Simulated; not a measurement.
# SrFe2As2 (I4/mmm): equation of state

An exercise on one series of results from a longer session: the logs are not shown, and one member is left open.

Program: an electronic-structure code. Level of theory: DFT PBE, scalar-relativistic, plane waves, PAW. These are calculated values, not measurements.

Spin polarisation is switched off on purpose; where the compound carries moments, volume, stiffness and gap are then not the real material's.

## The starting structure

The structure is tetragonal, space group I4/mmm (No. 139). Conventional cell: a = 3.963 Å, b = 3.963 Å, c = 11.619 Å, α = 90.00°, β = 90.00°, γ = 90.00°. Sr (site symmetry 4/mmm) is surrounded by 8 As at 3.28 Å and 8 Fe at 3.52 Å. Fe (site symmetry -4m2) has 4 As at 2.31 Å as nearest neighbours. As (site symmetry 4mm) has 4 Fe at 2.31 Å and 4 Sr at 3.28 Å as nearest neighbours.

Coordinates:

```xyz
5
Lattice="0.0000 2.8022 5.8097 2.8020 0.0000 5.8097 2.8020 2.8022 0.0000" Properties=species:S:1:pos:R:3 pbc="T T T"
Sr    0.0000    0.0000    0.0000
Fe    4.2030    4.2033    8.7146
Fe    1.4010    1.4011    2.9049
As    2.8020    2.8022    4.0990
As    2.8020    2.8022    7.5205
```

An earlier run at PBE left this cell at 18.246 Å³/atom and 0.00 GPa (10×10×10 mesh).

Volume factors to run: 0.980, 1.020, 0.960, 1.040.

Set-up of the first run:

input.yaml reads:

```yaml
crystal:
  lattice:
    - [0.0, 2.7833859752, 5.7707172558]
    - [2.7831818509, 0.0, 5.7707172558]
    - [2.7831818509, 2.7833859752, 0.0]
  atoms:
    - { symbol: Sr, position: [0.0, 0.0, 0.0] }
    - { symbol: Fe, position: [0.75, 0.75, 0.75] }
    - { symbol: Fe, position: [0.25, 0.25, 0.25] }
    - { symbol: As, position: [0.352768596, 0.352768596, 0.647231404] }
    - { symbol: As, position: [0.647231404, 0.647231404, 0.352768596] }
basis:
  ecutwfc: 420
  ecutrho_ratio: 4
kpoints:
  mp_grid: { grid: [10, 10, 10] }
hamiltonian:
  xc: pbe
scf:
  occupations: { method: gaussian, width: 0.05 }
output:
  forces: true
  stress: true
  eigenvalues: true
relax:
  f_tol: 0.01
  max_steps: 40
  cell: { stress_tol: 0.1, fix: [volume] }
```

Run with:

```
dft run input.yaml --threads 2 --pin off --max-ram 5120MiB --backend cpu --events-out ev --progress --plain --runs-dir out
```

Among the steps run: Scaling the volume by 0.980; Volume × 1.020; Scaling the volume by 0.960; Scaling the volume by 1.040.

One of the session's tables, all rows but one given; the rest of the session is left out.

It belongs to the step «The fit». 

```
volume (Å³/atom)  energy (meV/atom)  pressure (GPa)
          17.517               7.00            3.18
          17.882                  ?               ?
          18.246               0.00            0.00
          18.611               1.63           -1.38
          18.976               6.25           -2.63
```

Estimate the missing values for volume (Å³/atom) = 17.882.

Worked estimate for «energy (meV/atom)». A straight line through the neighbours (17.517, 7.00) and (18.246, 0.00) gives 7.00 + (0.00 − 7.00) × (17.882 − 17.517) / (18.246 − 17.517) = 3.50; a parabola fitted to 3 rows on both sides gives 1.79.

As computed: energy (meV/atom): 1.69; pressure (GPa): 1.53. In «energy (meV/atom)» the line misses by +1.81 and the parabola by +0.10.

Caveats from the session: Warnings in the runs' records: structure snapped to symmetry.

Timing: 5 of the runs behind this (inputs of 5 atoms) took 24 to 63 s of wall time each (median 39 s), on 2 threads of Intel Xeon 6975P-C (Granite Rapids). The hosts were shared, so the times are rough. The program was a development build.
